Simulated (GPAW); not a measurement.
Runs of GPAW 26.7.0 on HfTe2. The structure is trigonal, space group P-3m1 (No. 164). The conventional cell has a = 3.992 Å, b = 3.992 Å, c = 7.032 Å, α = 90.00°, β = 90.00°, γ = 120.00°. Hf (site symmetry -3m) is surrounded by 6 Te at 2.89 Å. Te (site symmetry 3m) has 3 Hf at 2.89 Å as nearest neighbours. The cell is a database's computed one.

```tsv
task	level	potentials or basis	spin	cell	k mesh	optimizer	fmax	max steps	convergence	band path	pressure (GPa)	largest force (eV/Å)
relaxation of cell and atoms	PBEsol	PAW data sets generated in the run's folder for this functional, pw	off	relaxed	8 × 8 × 4	BFGS	0.05 eV/Å	60	density=1e-05 forces=0.0001	-	-0.2	0.03
band structure	RPBE	the program's PAW data sets (release 1.2.1) made for this functional, pw	off	as given	8 × 8 × 4	-	-	-	-	GMKGALHA,LM,KH	(b)	0.31
band structure	PBEsol	PAW data sets generated in the run's folder for this functional, pw	SOC, no magnetisation	as given	6 × 6 × 3	-	-	-	-	GMKGALHA,LM,KH	-2.2	0.01
band structure	r2SCAN	GPAW PAW data sets (gpaw-data 1.2.1), pw	SOC, no magnetisation	as given	6 × 6 × 3	-	-	-	-	GMKGALHA,LM,KH	(a)	0.03
```

Alike in all rows: cutoff (eV) 600; smearing fermi-dirac 0.05 eV.

**Question.** Estimate the missing entries.

**Answer.** (a) 0.2; (b) 2.3.

Caveats: this functional lacks dispersion, which binds the layers, so the pressure and a relaxed spacing across them are unreliable (some runs); spin-orbit coupling was added after a scalar SCF, so levels and gaps hold it while energy, forces, pressure and moments don't (some runs); the real-space grid changes only in steps as the cell moves (some runs); the PAW data sets were made with another functional, which shifts forces and pressure a little (some runs).

Runs at the PBE level aren't shown here.

Run time: the PBEsol cell relaxation behind this (3 atoms in its input) took 8.6 min (wall time) on one thread of Arm Neoverse V2. The host was shared with other jobs.
